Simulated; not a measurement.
**Ta: equation of state**

Aim: scale the cell of Ta up and down at fixed shape and fractional positions, and get the equilibrium volume and bulk modulus with LAPW, PAW and all-electron datasets made for the crystal.

Method: DFT PBEsol, scalar-relativistic.

**What was measured.**

From “Pressure effects on the electronic structure and superconductivity of (TaNb)0.67(HfZrTi)0.33 high entropy alloy”, 2019, arxiv:1910.08312, for a bulk crystal of Ta: bulk modulus 194 GPa.

How close the calculation comes is told below.

## (1) The starting structure

It takes space group Im-3m (No. 229, cubic). Conventional cell: a = 3.303 Å, b = 3.303 Å, c = 3.303 Å, α = 90.00°, β = 90.00°, γ = 90.00°. Ta (site symmetry m-3m) has 8 Ta at 2.86 Å as nearest neighbours.

As a file:

```
CELL_PARAMETERS angstrom
-1.65128 1.65128 1.65128
1.65128 -1.65128 1.65128
1.65128 1.65128 -1.65128
ATOMIC_POSITIONS crystal
Ta 0.00000 0.00000 0.00000
```

## (2) Volume × 0.96, LAPW

input.yaml

```yaml
crystal:
  lattice:
    - [-1.6289626696, 1.6289626696, 1.6289626696]
    - [1.6289626696, -1.6289626696, 1.6289626696]
    - [1.6289626696, 1.6289626696, -1.6289626696]
  atoms:
    - { symbol: Ta, position: [0.0, 0.0, 0.0] }
kpoints:
  mp_grid: { grid: [15, 15, 15] }
  band_path:
    path:
      - [0.0, 0.0, 0.0]
      - [0.5, -0.5, 0.5]
      - [0.0, 0.0, 0.5]
      - [0.0, 0.0, 0.0]
      - [0.25, 0.25, 0.25]
      - [0.5, -0.5, 0.5]
      - [0.25, 0.25, 0.25]
      - [0.0, 0.0, 0.5]
    npoints: 5
scf:
  occupations: { method: fermi_dirac, width: 0.05 }
hamiltonian:
  xc: pbesol
  pseudopotentials: { kind: all_electron, lapw: { basis_error: 0.00025 } }
output:
  forces: true
  stress: true
  eigenvalues: true
```

Launch:

```bash
> dft run input.yaml --threads 1 --pin off --max-ram 3072MiB --backend cpu --events-out ev --progress --plain --runs-dir out
```

The program printed, cut to the lines that bear on the results:

```text
LAPW: plane waves up to 9.104 Å⁻¹, error target 2.5e-4 eV per atom; small_component_spin mean_spin; Ta in spheres of 1.411 Å, 43 of its electrons in bands, Dirac shells []
[...]
Pseudopotentials: kind: all_electron
Pseudopotential: Ta, LAPW, valence charge 43, Koelling and Harmon's equation, gaussian nucleus
Functional definition: PBEsol
[...]
Crystal: 1 atoms, lattice volume = 17.290 Å³
Basis set: ecut = 315.75195997861186 eV, 225 PW (Γ), exchange–correlation at level 2
Bands: 26, of which v1, the nominal top of the filled ones, is band 22 counted from 1 (21 counted from 0)
Symmetry: 48 space group operations
Space group: Im-3m (ITA 229), of the structure as read, at distance tolerance 2.6e-5 Å
k-points: 120 of 3375
[...]
SCF iter   1: F=—  HF=-424443.525219 eV  |F-HF|=—  |Δ(HF+E_count)|=         —  Δρ=2.59e-2  dr2=7.26e-2  ethr=1.68e-4  ⟨swp⟩=2.9  Hψ=19451  notcnv=0
[...]
the basis was enlarged: its passes take 996.7 KiB over the memory plan, 1 of 1 planned eigensolver slots
[...]
SCF iter   8: F=-424443.378476 eV  HF=-424443.378476 eV  |F-HF|=2.21e-9  |Δ(HF+E_count)|=   1.96e-8  Δρ=5.60e-6  dr2=1.61e-9  ethr=6.33e-10  ⟨swp⟩=2.0  Hψ=9320  notcnv=0
[...]
NSCF: frozen V_eff on 36 k-points
SCF converged after 8 iterations
Free energy (F): -424443.378476 eV
[...]
E sigma→0 (E₀):  -424443.373938 eV
Entropy (-TS):   -0.009076 eV (-9.076 meV/atom)
Fermi energy:    25.773941 eV
[...]
--- Forces (eV/Å), atoms counted from 1 ---
  atom   1  Ta    -0.00000000     0.00000000     0.00000000
[...]
--- Stress (GPa, compression-positive) ---
        4.252031       0.000000       0.000000
        0.000000       4.252031       0.000000
        0.000000       0.000000       4.252031
  P = ⅓ Tr σ = 4.2520 GPa (42.520 kbar)
--- Band table (eV; the first three rows and the last of 120) ---
  k-point 0: bands = ["-368.0516", "-368.0516", "-368.0516", "-189.8369", "-189.8369", "-189.8189", "-189.8189", "-189.8189", "-41.1951", "-7.0740", "-7.0740", "-7.0740", "7.0626", "7.0626", "7.0626", "7.1233", "7.1233", "7.1233", "7.1797", "17.7109", "26.4864", "26.4864", "26.4864", [...]
[...]
```

It took 15 s on 1 thread of Intel Xeon Platinum 8488C (Sapphire Rapids), shared host; peak memory 0.44 GiB.

In short: pressure 4.25 GPa; no gap.

## (3) Volume × 0.96, PAW

input.yaml

```yaml
crystal:
  lattice:
    - [-1.6289626696, 1.6289626696, 1.6289626696]
    - [1.6289626696, -1.6289626696, 1.6289626696]
    - [1.6289626696, 1.6289626696, -1.6289626696]
  atoms:
    - { symbol: Ta, position: [0.0, 0.0, 0.0] }
kpoints:
  mp_grid: { grid: [15, 15, 15] }
scf:
  occupations: { method: fermi_dirac, width: 0.05 }
hamiltonian:
  xc: pbesol
  pseudopotentials: { kind: paw }
output:
  forces: true
  stress: true
  eigenvalues: true
  efg: { contact_densities: true }
  write_density: true
  write_potential: true
  elf: true
  volumetric_format: npy
```

Launch:

```bash
> dft run input.yaml --threads 1 --pin off --max-ram 3072MiB --backend cpu --events-out ev --progress --plain --runs-dir out
```

The program printed, cut to the lines that bear on the results:

```text
Ta: output.efg is read without spin–orbit coupling, which moves field gradients at and beside such atoms by some per cent and up to a factor of two; PAW files take it under magnetization.noncollinear and magnetization.spin_orbit
[...]
Pseudopotentials: kind: paw
Pseudopotential: Ta, paw, valence charge 13, recommended cutoff 420 eV (normal)
[... 1 set-up line as earlier in the session ...]
[...]
Crystal: 1 atoms, lattice volume = 17.290 Å³
Basis set: ecut = 420 eV, 321 PW (Γ), exchange–correlation on 40×40×40 points (8 copies of the dense FFT grid, shifted against one another)
Bands: 11, of which v1, the nominal top of the filled ones, is band 7 counted from 1 (6 counted from 0)
[... 2 set-up lines as earlier in the session ...]
k-points: 120 of 3375
[...]
SCF converged after 6 iterations
Free energy (F): -9806.499271 eV
[...]
E sigma→0 (E₀):  -9806.494734 eV
Entropy (-TS):   -0.009074 eV (-9.074 meV/atom)
Fermi energy:    19.350537 eV
[...]
--- Forces (eV/Å), atoms counted from 1 ---
  atom   1  Ta    -0.00000000     0.00000000     0.00000000
[...]
--- Stress (GPa, compression-positive) ---
        4.420744       0.000000       0.000000
        0.000000       4.420744       0.000000
        0.000000       0.000000       4.420744
  P = ⅓ Tr σ = 4.4207 GPa (44.207 kbar)
--- PAW observables at the nuclei: V_zz in 10²¹ V/m², potentials from the cell's mean, atoms counted from 1 ---
  atom   1  Ta V_zz =    -0.000000   η = 0.0000   by run symmetry: forbidden
            electrostatic potential = -14502.988422 V   contact ρ = 8144261.954353 e/Å³
--- Band table (eV; the first three rows and the last of 120) ---
  k-point 0: bands = ["-47.5868", "-13.4709", "-13.4709", "-13.4709", "11.2879", "20.0691", "20.0691", "20.0691", "23.4860", "23.4860", "34.1500"]
[...]
```

Wall time 2.9 s (1 thread of Intel Xeon Platinum 8488C (Sapphire Rapids), shared host); peak memory 0.4 GiB.

This run gives: pressure 4.42 GPa; no gap.

## (4) Volume × 0.96, crystal datasets

Edit input.yaml of step 3 so:

```diff
@@ -13,3 +13,3 @@
   xc: pbesol
-  pseudopotentials: { kind: paw }
+  pseudopotentials: { kind: all_electron, datasets: crystal }
 output:
@@ -19,5 +19 @@
   efg: { contact_densities: true }
-  write_density: true
-  write_potential: true
-  elf: true
-  volumetric_format: npy
```

Launch:

```bash
> dft run input.yaml --threads 1 --pin off --max-ram 3072MiB --backend cpu --events-out ev --progress --plain --runs-dir out
```

The program printed, cut to the lines that bear on the results:

```text
[...]
Ta: output.efg is read without spin–orbit coupling, which moves field gradients at and beside such atoms by some per cent and up to a factor of two; PAW files take it under magnetization.noncollinear and magnetization.spin_orbit
[...]
[... 1 set-up line as earlier in the session ...]
Pseudopotential: Ta, paw, valence charge 27, recommended cutoff 240 eV (normal), Koelling and Harmon's equation, gaussian nucleus
[... 1 set-up line as earlier in the session ...]
[...]
Crystal: 1 atoms, lattice volume = 17.290 Å³
Basis set: ecut = 240 eV, 141 PW (Γ), exchange–correlation on 30×30×30 points (8 copies of the dense FFT grid, shifted against one another)
Bands: 11, of which v1, the nominal top of the filled ones, is band 7 counted from 1 (6 counted from 0)
[... 2 set-up lines as earlier in the session ...]
k-points: 120 of 3375
[...]
Fermi energy:    25.773961 eV
[...]
  The terms above E_closure are by the made datasets' own strengths, without shells solved beside the bands.
--- Forces (eV/Å), atoms counted from 1 ---
  atom   1  Ta     0.00000000    -0.00000000     0.00000000
[...]
--- Stress (GPa, compression-positive) ---
        4.253972       0.000000       0.000000
       -0.000000       4.253972      -0.000000
        0.000000       0.000000       4.253972
  P = ⅓ Tr σ = 4.2540 GPa (42.540 kbar)
  It holds what live shells' own plane waves past their cutoff add
--- PAW observables at the nuclei: V_zz in 10²¹ V/m², potentials from the cell's mean, atoms counted from 1 ---
  atom   1  Ta V_zz =    -0.000000   η = 0.0000   by run symmetry: forbidden
            electrostatic potential = -14500.088178 V   contact ρ = 8140283.808644 e/Å³
--- Band table (eV; the first three rows and the last of 120) ---
  k-point 0: bands = ["-41.1951", "-7.0740", "-7.0740", "-7.0740", "17.7110", "26.4865", "26.4865", "26.4865", "29.9021"]
[...]
```

Wall time 8 s (1 thread of Intel Xeon Platinum 8488C (Sapphire Rapids), shared host); peak memory 0.49 GiB.

Result: pressure 4.25 GPa; no gap.

## (5) Volume × 0.99, LAPW

input.yaml

```yaml
crystal:
  lattice:
    - [-1.6457572832, 1.6457572832, 1.6457572832]
    - [1.6457572832, -1.6457572832, 1.6457572832]
    - [1.6457572832, 1.6457572832, -1.6457572832]
  atoms:
    - { symbol: Ta, position: [0.0, 0.0, 0.0] }
kpoints:
  mp_grid: { grid: [15, 15, 15] }
  band_path:
    path:
      - [0.0, 0.0, 0.0]
      - [0.5, -0.5, 0.5]
      - [0.0, 0.0, 0.5]
      - [0.0, 0.0, 0.0]
      - [0.25, 0.25, 0.25]
      - [0.5, -0.5, 0.5]
      - [0.25, 0.25, 0.25]
      - [0.0, 0.0, 0.5]
    npoints: 5
scf:
  occupations: { method: fermi_dirac, width: 0.05 }
hamiltonian:
  xc: pbesol
  pseudopotentials: { kind: all_electron, lapw: { basis_error: 0.00025 } }
output:
  forces: true
  stress: true
  eigenvalues: true
```

Launch:

```bash
> dft run input.yaml --threads 1 --pin off --max-ram 3072MiB --backend cpu --events-out ev --progress --plain --runs-dir out
```

The program printed, cut to the lines that bear on the results:

```text
LAPW: plane waves up to 8.983 Å⁻¹, error target 2.5e-4 eV per atom; small_component_spin mean_spin; Ta in spheres of 1.425 Å, 43 of its electrons in bands, Dirac shells []
[...]
[... 3 set-up lines as earlier in the session ...]
[...]
Crystal: 1 atoms, lattice volume = 17.830 Å³
Basis set: ecut = 307.44153046252023 eV, 225 PW (Γ), exchange–correlation at level 2
Bands: 26, of which v1, the nominal top of the filled ones, is band 22 counted from 1 (21 counted from 0)
[... 2 set-up lines as earlier in the session ...]
k-points: 120 of 3375
[...]
SCF iter   1: F=—  HF=-424443.534843 eV  |F-HF|=—  |Δ(HF+E_count)|=         —  Δρ=2.61e-2  dr2=7.87e-2  ethr=1.82e-4  ⟨swp⟩=2.9  Hψ=19335  notcnv=0
[...]
the basis was enlarged: its passes take 996.7 KiB over the memory plan, 1 of 1 planned eigensolver slots
[...]
SCF iter   8: F=-424443.381655 eV  HF=-424443.381655 eV  |F-HF|=2.62e-9  |Δ(HF+E_count)|=   2.01e-8  Δρ=5.81e-6  dr2=1.79e-9  ethr=7.14e-10  ⟨swp⟩=2.0  Hψ=9319  notcnv=0
[...]
NSCF: frozen V_eff on 36 k-points
SCF converged after 8 iterations
Free energy (F): -424443.381655 eV
[...]
E sigma→0 (E₀):  -424443.376653 eV
Entropy (-TS):   -0.010003 eV (-10.003 meV/atom)
Fermi energy:    24.914938 eV
[...]
--- Forces (eV/Å), atoms counted from 1 ---
  atom   1  Ta    -0.00000000     0.00000000    -0.00000000
[...]
--- Stress (GPa, compression-positive) ---
       -2.200942      -0.000000      -0.000000
       -0.000000      -2.200942      -0.000000
       -0.000000      -0.000000      -2.200942
  P = ⅓ Tr σ = -2.2009 GPa (-22.009 kbar)
--- Band table (eV; the first three rows and the last of 120) ---
[... band rows left out ...]
[...]
```

It took 16 s on 1 thread of Intel Xeon Platinum 8488C (Sapphire Rapids), shared host; peak memory 0.43 GiB.

Read from it: pressure -2.20 GPa; no gap.

## (6) Volume × 0.99, PAW

input.yaml

```yaml
crystal:
  lattice:
    - [-1.6457572832, 1.6457572832, 1.6457572832]
    - [1.6457572832, -1.6457572832, 1.6457572832]
    - [1.6457572832, 1.6457572832, -1.6457572832]
  atoms:
    - { symbol: Ta, position: [0.0, 0.0, 0.0] }
kpoints:
  mp_grid: { grid: [15, 15, 15] }
scf:
  occupations: { method: fermi_dirac, width: 0.05 }
hamiltonian:
  xc: pbesol
  pseudopotentials: { kind: paw }
output:
  forces: true
  stress: true
  eigenvalues: true
  efg: { contact_densities: true }
  write_density: true
  write_potential: true
  elf: true
  volumetric_format: npy
```

Launch:

```bash
> dft run input.yaml --threads 1 --pin off --max-ram 3072MiB --backend cpu --events-out ev --progress --plain --runs-dir out
```

The program printed, cut to the lines that bear on the results:

```text
Ta: output.efg is read without spin–orbit coupling, which moves field gradients at and beside such atoms by some per cent and up to a factor of two; PAW files take it under magnetization.noncollinear and magnetization.spin_orbit
[...]
[... 3 set-up lines as earlier in the session ...]
[...]
Crystal: 1 atoms, lattice volume = 17.830 Å³
Basis set: ecut = 420 eV, 369 PW (Γ), exchange–correlation on 40×40×40 points (8 copies of the dense FFT grid, shifted against one another)
Bands: 11, of which v1, the nominal top of the filled ones, is band 7 counted from 1 (6 counted from 0)
[... 2 set-up lines as earlier in the session ...]
k-points: 120 of 3375
[...]
SCF converged after 6 iterations
Free energy (F): -9806.502903 eV
[...]
E sigma→0 (E₀):  -9806.497893 eV
Entropy (-TS):   -0.010020 eV (-10.020 meV/atom)
Fermi energy:    18.685788 eV
[...]
--- Forces (eV/Å), atoms counted from 1 ---
  atom   1  Ta    -0.00000000    -0.00000000    -0.00000000
[...]
--- Stress (GPa, compression-positive) ---
       -2.101419       0.000000      -0.000000
        0.000000      -2.101419       0.000000
       -0.000000      -0.000000      -2.101419
  P = ⅓ Tr σ = -2.1014 GPa (-21.014 kbar)
--- PAW observables at the nuclei: V_zz in 10²¹ V/m², potentials from the cell's mean, atoms counted from 1 ---
  atom   1  Ta V_zz =    -0.000000   η = 0.0000   by run symmetry: forbidden
            electrostatic potential = -14501.967910 V   contact ρ = 8144254.757362 e/Å³
--- Band table (eV; the first three rows and the last of 120) ---
  k-point 0: bands = ["-48.3289", "-14.2574", "-14.2574", "-14.2574", "10.7381", "19.4071", "19.4071", "19.4071", "22.7128", "22.7128", "33.3622"]
[...]
```

It took 2.6 s on 1 thread of Intel Xeon Platinum 8488C (Sapphire Rapids), shared host; peak memory 0.4 GiB.

In short: pressure -2.10 GPa; no gap.

## (7) Volume × 0.99, crystal datasets

Edit input.yaml of step 6 so:

```diff
@@ -13,3 +13,3 @@
   xc: pbesol
-  pseudopotentials: { kind: paw }
+  pseudopotentials: { kind: all_electron, datasets: crystal }
 output:
@@ -19,5 +19 @@
   efg: { contact_densities: true }
-  write_density: true
-  write_potential: true
-  elf: true
-  volumetric_format: npy
```

Launch:

```bash
> dft run input.yaml --threads 1 --pin off --max-ram 3072MiB --backend cpu --events-out ev --progress --plain --runs-dir out
```

The program printed, cut to the lines that bear on the results:

```text
[...]
Ta: output.efg is read without spin–orbit coupling, which moves field gradients at and beside such atoms by some per cent and up to a factor of two; PAW files take it under magnetization.noncollinear and magnetization.spin_orbit
[...]
[... 3 set-up lines as earlier in the session ...]
[...]
Crystal: 1 atoms, lattice volume = 17.830 Å³
Basis set: ecut = 240 eV, 141 PW (Γ), exchange–correlation on 30×30×30 points (8 copies of the dense FFT grid, shifted against one another)
Bands: 11, of which v1, the nominal top of the filled ones, is band 7 counted from 1 (6 counted from 0)
[... 2 set-up lines as earlier in the session ...]
k-points: 120 of 3375
[...]
Fermi energy:    24.914959 eV
[...]
  The terms above E_closure are by the made datasets' own strengths, without shells solved beside the bands.
--- Forces (eV/Å), atoms counted from 1 ---
  atom   1  Ta     0.00000000     0.00000000    -0.00000000
[...]
--- Stress (GPa, compression-positive) ---
       -2.199359       0.000000      -0.000000
       -0.000000      -2.199359      -0.000000
        0.000000       0.000000      -2.199359
  P = ⅓ Tr σ = -2.1994 GPa (-21.994 kbar)
  It holds what live shells' own plane waves past their cutoff add
--- PAW observables at the nuclei: V_zz in 10²¹ V/m², potentials from the cell's mean, atoms counted from 1 ---
  atom   1  Ta V_zz =    -0.000000   η = 0.0000   by run symmetry: forbidden
            electrostatic potential = -14499.120842 V   contact ρ = 8140276.663300 e/Å³
--- Band table (eV; the first three rows and the last of 120) ---
  k-point 0: bands = ["-42.1223", "-8.0483", "-8.0483", "-8.0483", "16.9662", "25.6311", "25.6311", "25.6311", "28.9362"]
[...]
```

Wall time 8.2 s (1 thread of Intel Xeon Platinum 8488C (Sapphire Rapids), shared host); peak memory 0.49 GiB.

This run gives: pressure -2.20 GPa; no gap.

## (8) Volume × 1.02, LAPW

input.yaml

```yaml
crystal:
  lattice:
    - [-1.6622159478, 1.6622159478, 1.6622159478]
    - [1.6622159478, -1.6622159478, 1.6622159478]
    - [1.6622159478, 1.6622159478, -1.6622159478]
  atoms:
    - { symbol: Ta, position: [0.0, 0.0, 0.0] }
kpoints:
  mp_grid: { grid: [15, 15, 15] }
  band_path:
    path:
      - [0.0, 0.0, 0.0]
      - [0.5, -0.5, 0.5]
      - [0.0, 0.0, 0.5]
      - [0.0, 0.0, 0.0]
      - [0.25, 0.25, 0.25]
      - [0.5, -0.5, 0.5]
      - [0.25, 0.25, 0.25]
      - [0.0, 0.0, 0.5]
    npoints: 5
scf:
  occupations: { method: fermi_dirac, width: 0.05 }
hamiltonian:
  xc: pbesol
  pseudopotentials: { kind: all_electron, lapw: { basis_error: 0.00025 } }
output:
  forces: true
  stress: true
  eigenvalues: true
```

Launch:

```bash
> dft run input.yaml --threads 1 --pin off --max-ram 3072MiB --backend cpu --events-out ev --progress --plain --runs-dir out
```

The program printed, cut to the lines that bear on the results:

```text
LAPW: plane waves up to 8.867 Å⁻¹, error target 2.5e-4 eV per atom; small_component_spin mean_spin; Ta in spheres of 1.440 Å, 43 of its electrons in bands, Dirac shells []
[...]
[... 3 set-up lines as earlier in the session ...]
[...]
Crystal: 1 atoms, lattice volume = 18.371 Å³
Basis set: ecut = 299.5584947651355 eV, 225 PW (Γ), exchange–correlation at level 2
Bands: 26, of which v1, the nominal top of the filled ones, is band 22 counted from 1 (21 counted from 0)
[... 2 set-up lines as earlier in the session ...]
k-points: 120 of 3375
[...]
SCF iter   1: F=—  HF=-424443.525236 eV  |F-HF|=—  |Δ(HF+E_count)|=         —  Δρ=2.63e-2  dr2=8.48e-2  ethr=1.96e-4  ⟨swp⟩=2.9  Hψ=19288  notcnv=0
[...]
the basis was enlarged: its passes take 996.7 KiB over the memory plan, 1 of 1 planned eigensolver slots
[...]
SCF iter   8: F=-424443.364666 eV  HF=-424443.364666 eV  |F-HF|=1.69e-9  |Δ(HF+E_count)|=   2.46e-8  Δρ=6.03e-6  dr2=1.99e-9  ethr=8.36e-10  ⟨swp⟩=2.0  Hψ=9319  notcnv=0
[...]
NSCF: frozen V_eff on 36 k-points
SCF converged after 8 iterations
Free energy (F): -424443.364666 eV
[...]
E sigma→0 (E₀):  -424443.359085 eV
Entropy (-TS):   -0.011162 eV (-11.162 meV/atom)
Fermi energy:    24.102595 eV
[...]
--- Forces (eV/Å), atoms counted from 1 ---
  atom   1  Ta    -0.00000000     0.00000000     0.00000000
[...]
--- Stress (GPa, compression-positive) ---
       -7.731382       0.000000      -0.000000
        0.000000      -7.731382       0.000000
       -0.000000       0.000000      -7.731382
  P = ⅓ Tr σ = -7.7314 GPa (-77.314 kbar)
--- Band table (eV; the first three rows and the last of 120) ---
[... band rows left out ...]
[...]
```

Run time: 15 s. Hardware: 1 thread of Intel Xeon Platinum 8488C (Sapphire Rapids), shared host; peak memory 0.43 GiB.

This run gives: pressure -7.73 GPa; no gap.

## (9) Volume × 1.02, PAW

input.yaml

```yaml
crystal:
  lattice:
    - [-1.6622159478, 1.6622159478, 1.6622159478]
    - [1.6622159478, -1.6622159478, 1.6622159478]
    - [1.6622159478, 1.6622159478, -1.6622159478]
  atoms:
    - { symbol: Ta, position: [0.0, 0.0, 0.0] }
kpoints:
  mp_grid: { grid: [15, 15, 15] }
scf:
  occupations: { method: fermi_dirac, width: 0.05 }
hamiltonian:
  xc: pbesol
  pseudopotentials: { kind: paw }
output:
  forces: true
  stress: true
  eigenvalues: true
  efg: { contact_densities: true }
```

Launch:

```bash
> dft run input.yaml --threads 1 --pin off --max-ram 3072MiB --backend cpu --events-out ev --progress --plain --runs-dir out
```

The program printed, cut to the lines that bear on the results:

```text
Ta: output.efg is read without spin–orbit coupling, which moves field gradients at and beside such atoms by some per cent and up to a factor of two; PAW files take it under magnetization.noncollinear and magnetization.spin_orbit
[...]
[... 3 set-up lines as earlier in the session ...]
[...]
Crystal: 1 atoms, lattice volume = 18.371 Å³
Basis set: ecut = 420 eV, 369 PW (Γ), exchange–correlation on 40×40×40 points (8 copies of the dense FFT grid, shifted against one another)
Bands: 11, of which v1, the nominal top of the filled ones, is band 7 counted from 1 (6 counted from 0)
[... 2 set-up lines as earlier in the session ...]
k-points: 120 of 3375
[...]
SCF converged after 6 iterations
Free energy (F): -9806.486150 eV
[...]
E sigma→0 (E₀):  -9806.480561 eV
Entropy (-TS):   -0.011178 eV (-11.178 meV/atom)
Fermi energy:    18.056096 eV
[...]
--- Forces (eV/Å), atoms counted from 1 ---
  atom   1  Ta    -0.00000000    -0.00000000     0.00000000
[...]
--- Stress (GPa, compression-positive) ---
       -7.688102      -0.000000       0.000000
       -0.000000      -7.688102      -0.000000
       -0.000000      -0.000000      -7.688102
  P = ⅓ Tr σ = -7.6881 GPa (-76.881 kbar)
--- PAW observables at the nuclei: V_zz in 10²¹ V/m², potentials from the cell's mean, atoms counted from 1 ---
  atom   1  Ta V_zz =    +0.000000   η = 0.0000   by run symmetry: forbidden
            electrostatic potential = -14501.000745 V   contact ρ = 8144248.174021 e/Å³
--- Band table (eV; the first three rows and the last of 120) ---
  k-point 0: bands = ["-49.0371", "-15.0036", "-15.0036", "-15.0036", "10.2243", "18.7788", "18.7788", "18.7788", "21.9789", "21.9789", "32.6152"]
[...]
```

Wall time 2.3 s (1 thread of Intel Xeon Platinum 8488C (Sapphire Rapids), shared host); peak memory 0.38 GiB.

In short: pressure -7.69 GPa; no gap.

(Part 1 of 2 ends here.)
